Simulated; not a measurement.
## CdHgTe2 under changes of volume

One of the cells (35.459 Å³/atom); the others are scaled copies at fixed shape and fractional positions:

```
CELL_PARAMETERS angstrom
2.32363 1.34155 7.58335
-2.32363 1.34155 7.58335
0.00000 -2.68310 7.58335
ATOMIC_POSITIONS crystal
Hg 0.50001 0.50001 0.50001
Te 0.62535 0.62535 0.62535
Te 0.12482 0.12482 0.12482
Cd 0.99983 0.99983 0.99983
```

The cell comes from a database or a generator and needn't be the stable form of this composition.

| Item | Value |
| --- | --- |
| Program | unnamed code |
| Functional | PBE |
| Potentials or basis | built-in PAW |
| Cutoff | 420 eV (not typed: the program's choice for these potentials) |
| k mesh | 7 × 7 × 7 |
| Occupations | fermi-dirac, width 0.05 eV |
| Spin | no spin polarisation |

```tsv
volume (Å³/atom)	energy over the lowest point (meV/atom)	pressure (GPa)	largest force (eV/Å)
33.331	35.79	4.0	0.037
34.041	20.62	2.9	0.031
34.750	9.92	2.0	0.026
35.459	?	?	?
36.168	0.02	0.3	0.020
36.877	0.00	-0.3	0.018
37.587	2.78	-0.9	0.017
```

**Question.** What does the run at 35.459 Å³/atom give?

**Answer.** Energy over the lowest point 3.20 meV/atom; pressure 1.1 GPa; largest force 0.022 eV/Å.

Worked out: A Birch-Murnaghan fit of order 3 (a polynomial in V^(-2/3)) to the other rows has its minimum at 36.53 Å³/atom with B0 = V·E''(V) = 35 GPa and B' = 4.9 at fixed shape and positions, which overstates the stiffness. It gives 3.20 meV/atom at 35.459 Å³/atom, against the run's 3.20, and -dE/dV = 1.1 GPa, against 1.1.

Energies are extrapolated to zero smearing.

Cost: 7 timed runs behind this (PBE single point; inputs of 4 atoms) took 8.4 to 13 s of wall time each (median 9 s), on 2 threads of Intel Xeon at 2.6 GHz (Ice Lake). Launch command: `dft run input.yaml --threads 2 --pin off --max-ram 5120MiB --backend cpu --events-out ev --progress --plain --runs-dir out`. The hosts were shared, and the program was a development build.
